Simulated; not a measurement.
## TiRh: the effect of functional

The system is TiRh.

```
CELL_PARAMETERS angstrom
3.07310 0.00000 0.00000
0.00000 3.07310 0.00000
0.00000 0.00000 3.07310
ATOMIC_POSITIONS crystal
Rh 0.00000 0.00000 0.00000
Ti 0.50000 0.50000 0.50000
```

The cell comes from a database or a generator and needn't be the stable form of this composition.

The cell isn't the ideal one: volume scaled by 0.96.

Alike in all runs:

* Program: an electronic-structure code
* Task: single point
* Potentials or basis: all-electron LAPW, scalar-relativistic
* Basis error allowed: 0.001 eV/atom
* k mesh: 9 × 9 × 9
* Occupations: fermi-dirac, width 0.05 eV
* Spin: no spin polarisation

```csv
functional,cutoff,pressure (GPa)
LDA,270 eV (chosen from the basis error),-5.8
PBEsol,271 eV (chosen from the basis error),-0.3
r2SCAN,271 eV (chosen from the basis error),?
```

Q: What does the run with functional r2SCAN give?

A: Pressure 3.7 GPa.

Wall-clock times with 2 atoms in the input: LDA single point, 6.2 s; PBEsol single point, 6.5 s; r2SCAN single point, 8.3 s. They ran on one thread of AMD EPYC 7R43 (Zen 3). Each time covers all that its run computed. The hosts were shared, and the program was a development build.
